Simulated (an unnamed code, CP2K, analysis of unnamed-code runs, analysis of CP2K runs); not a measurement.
**Reproducing a measured local vibrational mode: B-H pair in alpha-quartz (CP2K)**

Aim: the local vibrational mode of the B-H pair in alpha-quartz, to be set beside the measurement. Set-up: PBE, SR-DZVP, 36-site cell, PBE lattice from the unnamed code, k: the zone centre alone, displacement 0.15 A, start relaxed with the unnamed code. The model is a cell of 36 host atoms with B put on another atom's site and H put in between. The frequencies come from force constants among the defect atom and its neighbours, with the masses of the isotopes named.

What was measured. O-H stretch, 1H: 3595 cm⁻¹ at 300 K, by diffuse reflectance FTIR with peak fitting (“Structural evolution of water and hydroxyl groups during thermal, mechanical and chemical treatment of high purity natural quartz”, 2020, pmc:9055915). The calculation is set beside it at the end.

Program: CP2K 2026.2. Level of theory: CP2K Gaussian and plane waves DFT, PBE, SR-DZVP basis, GTH potentials; relaxation of all atoms of a defect supercell. Results are calculated unless marked as measured.

## (1) Starting point

The cell holds 37 atoms: 11 Si, 24 O, 1 B and 1 H. Cell: a = 7.452 Å, b = 7.452 Å, c = 10.037 Å, α = 70.3°, β = 70.3°, γ = 71.4°. It derives from SiO2 (space group P3_221). Nearest the centre at fractional (0.451, 0.491, 0.504): B24 at 1.19 Å, H37 at 1.32 Å, O7 at 1.32 Å, O36 at 1.79 Å, O29 at 1.83 Å, O14 at 1.85 Å, Si1 at 2.80 Å, Si20 at 3.05 Å.

The host's primitive cell comes from a first run (plane-wave PAW DFT, PBE; relaxation of the host): vectors of 5.018, 5.018 and 5.509 Å. That is 13.35 Å³ an atom, 6.1 % over the diffraction cell's volume. The supercell is built on it.

The start below was first relaxed with the unnamed code (plane-wave PAW DFT, PBE; 15 s).

## (2) Relaxation, charge 0

Every later number rests on the structure around the defect, so the atoms are relaxed at the host's lattice first.

Contents of defect.inp:

```
&GLOBAL
  PROJECT defect
  RUN_TYPE GEO_OPT
  PRINT_LEVEL LOW
&END GLOBAL
&FORCE_EVAL
  METHOD QS
  &DFT
    BASIS_SET_FILE_NAME BASIS_MOLOPT
    POTENTIAL_FILE_NAME GTH_POTENTIALS
    &MGRID
      CUTOFF 480
      REL_CUTOFF 60
      NGRIDS 5
    &END MGRID
    &QS
      METHOD GPW
      EPS_DEFAULT 1.0E-11
    &END QS
    &SCF
      SCF_GUESS ATOMIC
      EPS_SCF 1.0E-6
      MAX_SCF 40
      &OT ON
        MINIMIZER DIIS
        PRECONDITIONER FULL_ALL
        ENERGY_GAP 0.001
      &END OT
      &OUTER_SCF ON
        EPS_SCF 1.0E-6
        MAX_SCF 8
      &END OUTER_SCF
    &END SCF
    &XC
      &XC_FUNCTIONAL PBE
      &END XC_FUNCTIONAL
    &END XC
    &PRINT
      &MULLIKEN ON
        &EACH
          QS_SCF 0
          GEO_OPT 0
          CELL_OPT 0
          MD 0
        &END EACH
        ADD_LAST NUMERIC
      &END MULLIKEN
      &MO_CUBES ON
        NHOMO 8
        NLUMO 5
        WRITE_CUBE F
        &EACH
          QS_SCF 0
          GEO_OPT 0
          CELL_OPT 0
          MD 0
        &END EACH
        ADD_LAST NUMERIC
      &END MO_CUBES
    &END PRINT
  &END DFT
  &SUBSYS
    &CELL
      A -2.5091692035 4.3460085453 5.5089740547
      B 5.0183384070 -0.0000000000 5.5089740547
      C 5.0183384070 8.6920170905 0.0000000000
      PERIODIC XYZ
    &END CELL
    &COORD
      Si  4.9420882070 4.2949644200 3.6210469147
      Si  -0.1342855630 4.3084408339 3.6658337134
      Si  3.7952710064 1.9784337842 7.4158821833
      Si  1.3010258890 6.4449576397 7.3404439403
      Si  1.2646350194 2.2113579445 0.0330542224
      Si  1.3297912817 2.2254434435 5.4332429927
      O   4.0632550336 5.5696119064 4.1350162989
      O   3.9346745870 5.3757564472 9.9482624859
      O   0.6914985669 5.0594071538 2.4849131728
      O   0.8992346769 4.9998642093 7.9821199980
      O   2.7027982875 2.3992612712 6.2821844566
      O   0.2001678967 6.8601193430 6.2228951196
      O   0.2082895414 1.7247720502 1.1736954424
      O   2.7941913859 6.3643192618 6.7006399294
      O   3.8693826460 3.2438854511 2.9918377926
      O   3.9209284939 3.1700622383 8.5203108658
      O   5.7653223578 3.5769685098 4.8247904776
      O   0.9142640374 3.6333043714 4.7247320638
      Si  7.4883073374 8.6500450488 3.6148028824
      Si  2.3939090077 8.6354928341 3.8225859699
      Si  6.1692305173 6.4898319644 7.3745618202
      Si  3.8324516060 10.6668404237 7.3233747473
      Si  3.7334598413 6.6104330945 0.0250975660
      B   3.6976233421 7.1576274423 6.0333245611
      O   6.5272252480 9.7770720439 4.2832598674
      O   6.4296088746 9.7765530606 9.9403145506
      O   3.3637365540 9.3006362713 2.6821226213
      O   3.4990552538 9.2256441002 8.0244885950
      O   5.0353764601 7.1035508368 6.3667432056
      O   2.5905375728 11.1346304887 6.3905241496
      O   2.4937268379 6.2259280201 0.9942547795
      O   5.1703386690 10.4489538761 6.4488210562
      O   6.5591838558 7.4737287212 2.9574679778
      O   6.4837989038 7.5141241802 8.6062068553
      O   8.4436106872 8.0155706166 4.7698853830
      O   3.3210483301 8.0415696753 5.0302459499
      H   4.5409128292 6.4129290200 4.0582500601
    &END COORD
    &KIND Si
      BASIS_SET DZVP-MOLOPT-SR-GTH-q4
      POTENTIAL GTH-PBE-q4
    &END KIND
    &KIND O
      BASIS_SET DZVP-MOLOPT-SR-GTH-q6
      POTENTIAL GTH-PBE-q6
    &END KIND
    &KIND B
      BASIS_SET DZVP-MOLOPT-SR-GTH-q3
      POTENTIAL GTH-PBE-q3
    &END KIND
    &KIND H
      BASIS_SET DZVP-MOLOPT-SR-GTH-q1
      POTENTIAL GTH-PBE-q1
    &END KIND
    &PRINT
      &ATOMIC_COORDINATES ON
      &END ATOMIC_COORDINATES
      &CELL ON
      &END CELL
    &END PRINT
  &END SUBSYS
  &PRINT
    &FORCES ON
    &END FORCES
  &END PRINT
&END FORCE_EVAL
&MOTION
  &GEO_OPT
    OPTIMIZER BFGS
    MAX_ITER 80
    MAX_FORCE [eV*angstrom^-1] 0.01
    RMS_FORCE [eV*angstrom^-1] 0.01
    MAX_DR 1.0E-2
    RMS_DR 1.0E-2
  &END GEO_OPT
  &PRINT
    &TRAJECTORY ON
    &END TRAJECTORY
    &CELL ON
    &END CELL
    &FORCES ON
    &END FORCES
    &RESTART OFF
    &END RESTART
    &RESTART_HISTORY OFF
    &END RESTART_HISTORY
  &END PRINT
&END MOTION
```

Run with:

```
> OMP_NUM_THREADS=2 mpirun -n 2 cp2k.psmp -i defect.inp -o defect.out
```

Numbers of over 12 decimals in the logs are rounded to 6 here.

What it wrote:

```text
qp5ttod/relax

 CP2K| version string:                                       CP2K version 2026.2
 CP2K| Input file name                                                defect.inp

 GLOBAL| Force Environment number                                              1
 GLOBAL| Basis set file name                                        BASIS_MOLOPT
 GLOBAL| Potential file name                                      GTH_POTENTIALS
 GLOBAL| MM Potential file name                                     MM_POTENTIAL
 GLOBAL| Coordinate file name                                      __STD_INPUT__
 GLOBAL| Method name                                                        CP2K
 GLOBAL| Project name                                                     defect
 GLOBAL| Run type                                                        GEO_OPT
 GLOBAL| FFT library                                                       FFTW3
 GLOBAL| Diagonalization library                                       ScaLAPACK
 GLOBAL| Cholesky decomposition library                                ScaLAPACK
 GLOBAL| DGEMM library                                                      BLAS
 GLOBAL| Direct generalized diagonalization requested                          F
 GLOBAL| Matrix multiplication library                                 ScaLAPACK
 GLOBAL| Global print level                                                  LOW
 GLOBAL| Total number of message passing processes                             2
 GLOBAL| Number of threads for this process                                    2
 GLOBAL| CPU model name                                                  UNKNOWN

 *** WARNING in cell_methods.F:528 :: CELL%CANONICALIZE AUTO keeps the     ***
 *** general input cell orientation. The cell matrix is not a lower        ***
 *** triangle and does not conform to the program convention that A lies   ***
 *** along the X-axis and B is in the XY plane. Set CELL%CANONICALIZE TRUE ***
 *** to explicitly transform the cell and supported cell-dependent input   ***
 *** to the canonical internal frame.                                      ***

 CELL| Volume [angstrom^3]:                                           480.597202
 CELL| Vector a [angstrom]:      -2.509     4.346     5.509   |a| =     7.452014
 CELL| Vector b [angstrom]:       5.018    -0.000     5.509   |b| =     7.452014
 CELL| Vector c [angstrom]:       5.018     8.692     0.000   |c| =    10.036677
 CELL| Angle (b,c), alpha [degree]:                                    70.323432
 CELL| Angle (a,c), beta  [degree]:                                    70.323432
 CELL| Angle (a,b), gamma [degree]:                                    71.351744
 CELL| Numerically orthorhombic:                                              NO
 CELL| Periodicity                                                           XYZ

 CELL_REF| Volume [angstrom^3]:                                       480.597202
 CELL_REF| Vector a [angstrom    -2.509     4.346     5.509   |a| =     7.452014
 CELL_REF| Vector b [angstrom     5.018    -0.000     5.509   |b| =     7.452014
 CELL_REF| Vector c [angstrom     5.018     8.692     0.000   |c| =    10.036677
 CELL_REF| Angle (b,c), alpha [degree]:                                70.323432
 CELL_REF| Angle (a,c), beta  [degree]:                                70.323432
 CELL_REF| Angle (a,b), gamma [degree]:                                71.351744
 CELL_REF| Numerically orthorhombic:                                          NO
 CELL_REF| Periodicity                                                       XYZ

 GENERATE|  Preliminary Number of Bonds generated:                             0
 GENERATE|  Achieved consistency in connectivity generation.

 *******************************************************************************
 *******************************************************************************
 **            Copyright (C) by CP2K developers group (2000-2026)             **
 *******************************************************************************

 TOTAL NUMBERS AND MAXIMUM NUMBERS

  Total number of            - Atomic kinds:                                   4
                             - Atoms:                                         37
                             - Shell sets:                                    37
                             - Shells:                                       183
                             - Primitive Cartesian functions:                173
                             - Cartesian basis functions:                    509
                             - Spherical basis functions:                    473

  Maximum angular momentum of- Orbital basis functions:                        2
                             - Local part of the GTH pseudopotential:          2
                             - Non-local part of the GTH pseudopotential:      2

 MODULE QUICKSTEP: ATOMIC COORDINATES IN ANGSTROM

   Atom Kind Element         X             Y             Z       Z(eff)     Mass
      1    1 Si   14      4.942088      4.294964      3.621047   4.0000  28.0855
      2    1 Si   14     -0.134286      4.308441      3.665834   4.0000  28.0855
      3    1 Si   14      3.795271      1.978434      7.415882   4.0000  28.0855
      4    1 Si   14      1.301026      6.444958      7.340444   4.0000  28.0855
      5    1 Si   14      1.264635      2.211358      0.033054   4.0000  28.0855
      6    1 Si   14      1.329791      2.225443      5.433243   4.0000  28.0855
      7    2 O     8      4.063255      5.569612      4.135016   6.0000  15.9994
      8    2 O     8      3.934675      5.375756      9.948262   6.0000  15.9994
      9    2 O     8      0.691499      5.059407      2.484913   6.0000  15.9994
     10    2 O     8      0.899235      4.999864      7.982120   6.0000  15.9994
     11    2 O     8      2.702798      2.399261      6.282184   6.0000  15.9994
     12    2 O     8      0.200168      6.860119      6.222895   6.0000  15.9994
     13    2 O     8      0.208290      1.724772      1.173695   6.0000  15.9994
     14    2 O     8      2.794191      6.364319      6.700640   6.0000  15.9994
     15    2 O     8      3.869383      3.243885      2.991838   6.0000  15.9994
     16    2 O     8      3.920928      3.170062      8.520311   6.0000  15.9994
[...]
30    2 O     8      2.590538     11.134630      6.390524   6.0000  15.9994
     31    2 O     8      2.493727      6.225928      0.994255   6.0000  15.9994
     32    2 O     8      5.170339     10.448954      6.448821   6.0000  15.9994
     33    2 O     8      6.559184      7.473729      2.957468   6.0000  15.9994
[...]
OPT| Convergence limit for maximum gradient                        0.0001944691
 OPT| Maximum gradient is converged                                          YES
 OPT|
 OPT| RMS gradient                                                  0.0000266872
 OPT| Convergence limit for RMS gradient                            0.0001944691
 OPT| RMS gradient is converged                                              YES
 OPT| **************************************************************************

 *******************************************************************************
 ***                    GEOMETRY OPTIMIZATION COMPLETED                      ***
 *******************************************************************************

 write_final_structure: Optimization converged, writing XYZ file gladly:
  defect-FINAL-1_35.xyz

 write_final_structure: Optimization converged, writing CIF file gladly:
  defect-FINAL-1_35.cif

 write_final_structure: Done!

                    Reevaluating energy at the minimum

 Extrapolation method: ASPC

 Number of electrons:                                                        192
 Number of occupied orbitals:                                                 96
 Number of molecular orbitals:                                                96

 Number of orbital functions:                                                473
 Number of independent orbital functions:                                    473

 SCF WAVEFUNCTION OPTIMIZATION

  ----------------------------------- OT ---------------------------------------
  Minimizer      : DIIS                : direct inversion
                                         in the iterative subspace
                                         using   7 DIIS vectors
                                         safer DIIS on
  Preconditioner : FULL_ALL            : diagonalization, state selective
  Precond_solver : DEFAULT
  stepsize       :    0.15000000                  energy_gap     :    0.00100000
  eps_taylor     :   0.10000E-15                  max_taylor     :             4
  ----------------------------------- OT ---------------------------------------

  Step     Update method      Convergence         Total energy    Change
  ------------------------------------------------------------------------------
     1 OT DIIS     0.15E+00     0.00010655      -433.2991805683 -4.33E+02
     2 OT DIIS     0.15E+00     0.00004340      -433.2992336571 -5.31E-05
     3 OT DIIS     0.15E+00     0.00002058      -433.2992430433 -9.39E-06
     4 OT DIIS     0.15E+00     0.00000230      -433.2992438697 -8.26E-07
     5 OT DIIS     0.15E+00     0.00000062      -433.2992438800 -1.03E-08

  *** SCF run converged in     5 steps ***

  Electronic density on regular grids:       -191.9999999979        0.0000000021
  Core density on regular grids:              191.9999999987       -0.0000000013
  Total charge density on r-space grids:        0.0000000008
  Total charge density g-space grids:           0.0000000008

  Overlap energy of the core charge distribution:               1.67206e-06
  Self energy of the core charge distribution:              -1116.936800
  Core Hamiltonian energy:                                    316.876381
  Hartree energy:                                             467.882073
  Exchange-correlation energy:                               -101.120900

  Total energy:                                              -433.299244

  outer SCF iter =    1 RMS gradient =   0.62E-06 energy =       -433.2992438800
  outer SCF loop converged in   1 iterations or    5 steps

 !-----------------------------------------------------------------------------!
                     Mulliken Population Analysis

 #  Atom  Element  Kind  Atomic population                           Net charge
       1     Si       1          3.080523                              0.919477
       2     Si       1          3.077774                              0.922226
       3     Si       1          3.073067                              0.926933
       4     Si       1          3.114560                              0.885440
       5     Si       1          3.095481                              0.904519
       6     Si       1          3.090048                              0.909952
       7     O        2          6.341675                             -0.341675
       8     O        2          6.452259                             -0.452259
       9     O        2          6.449992                             -0.449992
      10     O        2          6.464810                             -0.464810
      11     O        2          6.462240                             -0.462240
      12     O        2          6.451668                             -0.451668
      13     O        2          6.459704                             -0.459704
      14     O        2          6.317699                             -0.317699
      15     O        2          6.459543                             -0.459543
      16     O        2          6.465496                             -0.465496
[...]
30     O        2          6.445487                             -0.445487
      31     O        2          6.443337                             -0.443337
      32     O        2          6.445984                             -0.445984
      33     O        2          6.490757                             -0.490757
      34     O        2          6.458471                             -0.458471
      35     O        2          6.460409                             -0.460409
      36     O        2          6.345385                             -0.345385
      37     H        4          0.854943                              0.145057
 # Total charge                            192.000000                 -0.000000

 !-----------------------------------------------------------------------------!

  Eigenvalues of the occupied subspace spin            1
 ---------------------------------------------
      -0.67893165     -0.66210282     -0.66076805     -0.65977342
      -0.64908444     -0.64556860     -0.64269997     -0.63247253
      -0.62769364     -0.62631293     -0.62574905     -0.62445102
      -0.61316469     -0.60795784     -0.60694629     -0.60585223
      -0.60538216     -0.60503465     -0.60406980     -0.60349961
      -0.60321059     -0.60264013     -0.60224433     -0.60054234
      -0.28431351     -0.28134660     -0.27823858     -0.27633365
      -0.27089213     -0.24658917     -0.24040279     -0.23608250
      -0.21404464     -0.20876214     -0.20267270     -0.18155983
      -0.17459688     -0.17362505     -0.17140020     -0.16856121
      -0.16509569     -0.16296594     -0.16038148     -0.15946041
      -0.15492778     -0.15296259     -0.15024555     -0.14664753
      -0.09553048     -0.08681904     -0.08256161     -0.08120015
      -0.07664653     -0.07319631     -0.07009172     -0.06660637
      -0.06355755     -0.06258577     -0.05916404     -0.05868512
      -0.05519384     -0.05167306     -0.04527206     -0.04274514
      -0.04134056     -0.03958313     -0.03551409     -0.03193695
      -0.02859864     -0.02705562     -0.02339287     -0.02125872
      -0.01868530     -0.01706878     -0.01438561     -0.01334298
      -0.01254066     -0.00815907     -0.00767218     -0.00470935
      -0.00205575     -0.00034301     -0.00024605      0.00158745
       0.00397881      0.00679987      0.00870766      0.01131994
       0.01668370      0.01757119      0.01995011      0.02099092
       0.02368626      0.02696575      0.03024841      0.03294766
 Fermi Energy [eV] :    0.896551

  Using OT eigensolver for additional unoccupied orbitals spin            1
  Lowest Eigenvalues of the unoccupied subspace spin            1
 -----------------------------------------------------
 OT| Eigensolver reached convergence in 191 iterations
       0.27365112      0.31609643      0.32827626      0.32842408
       0.33696194

 HOMO - LUMO gap [eV] :    6.549874

 ENERGY| Total FORCE_EVAL ( QS ) energy [hartree]           -433.299244
```

(Part 1 of 2 ends here.)

[Logs are printed without paths, hosts, clocks, repeated set-up lines and the standing remarks that a program may print on its own settings, such as how far it seeks lower states.]

[Hosts, paths, dates, database ids (printed as entryN), source tags and the programs' standing remarks are cut or masked in the printed files.]

[For some hosts the program warned that the k-mesh of the response run may be too coarse for force constants and the static dielectric constant; such warnings are not shown here.]
